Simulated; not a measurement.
Runs of the program on NiO2. It takes space group C2/m (No. 12, monoclinic). Conventional cell: a = 4.875 Å, b = 2.814 Å, c = 4.802 Å, α = 90.00°, β = 109.55°, γ = 90.00°. Ni (site symmetry 2/m) has 6 O at 1.92 to 1.95 Å as nearest neighbours. O (site symmetry m) is surrounded by 3 Ni at 1.92 to 1.95 Å.

```tsv
task	level	cell	cutoff (eV)	basis error allowed	gap on the mesh (eV)	pressure (GPa)	moment (μB)	largest force (eV/Å)
single point	PBEsol	atoms moved at random, drawn with an rms of 0.05 Å	459	0.001 eV/atom	0.61	-20.5	0.00	2.71
band structure	LDA	as given	417	0.002 eV/atom	0.61	(b)	0.00	2.43
band structure	PBEsol	as given	417	0.002 eV/atom	0.68	-17.4	0.00	2.12
single point	PBEsol	as given	451	0.001 eV/atom	0.68	-17.4	0.00	2.12
band structure	r2SCAN	as given	417	0.002 eV/atom	1.14	-18.4	0.00	(a)
```

Alike in all rows: potentials or basis all-electron LAPW, scalar-relativistic; spin collinear, ferromagnetic start; k mesh 11 × 11 × 6; smearing fermi-dirac 0.05 eV.

Task: Estimate the missing entries.

Result: (a) 2.22; (b) -23.8.

Caveats: the starting moments weren't kept; forces of over 1 eV/Å show positions far from the minimum, so gaps and moduli don't describe the material at rest (some runs); an odd mesh through Γ misses points on the zone boundary, where band edges often lie (some runs); so large a pressure means that the cell lies far from this level's equilibrium, or that cutoff or potentials fall short (some runs).

Wall time of the runs with 3 atoms in the input: LDA band structure, 48 s; PBEsol band structure, 49 s; r2SCAN band structure, 70 s; PBEsol single point (2 runs), 41 s to 2.7 min each. They ran on 4 threads of Arm Neoverse V1 or Arm Neoverse V2. This isn't a like-for-like benchmark. The hosts were shared, and the program was a development build.
